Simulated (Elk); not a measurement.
**Ag and the effect of the volume of the cell**

```cif
data_structure
_symmetry_space_group_name_H-M 'Fm-3m'
_symmetry_Int_Tables_number 225
_cell_length_a 4.0855
_cell_length_b 4.0855
_cell_length_c 4.0855
_cell_angle_alpha 90.000
_cell_angle_beta 90.000
_cell_angle_gamma 90.000
_cell_volume 68.19
loop_
_atom_site_label
_atom_site_type_symbol
_atom_site_symmetry_multiplicity
_atom_site_Wyckoff_symbol
_atom_site_fract_x
_atom_site_fract_y
_atom_site_fract_z
_atom_site_occupancy
Ag1 Ag 4 a 0.00000 0.00000 0.00000 1
```

Kept alike: task band structure; functional PBEsol; k mesh 11 × 11 × 11; occupations fermi-dirac, width 0.05 eV; no spin polarisation. Program: Elk, all-electron APW+lo. The mesh is that of the run's cell of 1 atom. No spin-orbit coupling.

| volume of cell, f (times the cell shown) | free energy over the lowest row (meV/atom) |
| --- | --- |
| 0.85 | 128.45 |
| 0.9 | 36.03 |
| 0.95 | 0.00 |
| 1 | 2.55 |
| 1.05 | 34.06 |
| 1.1 | 83.10 |

The cell shown is the unstrained one; x, y and z are its Cartesian axes; atoms keep their fractions. For a metal such a mesh leaves the last digits unconverged.

The free energy is lowest at 0.95, and 128.45 meV an atom higher at 0.85.

Time and hardware: 6 timed runs behind this (PBEsol band structure) needed 5.9 to 6.3 s of wall time each (median 6.1 s), on 2 threads of AMD EPYC 7R13 (Zen 3). Launch command: `OMP_NUM_THREADS=2 elk`. The hosts were shared with other jobs.
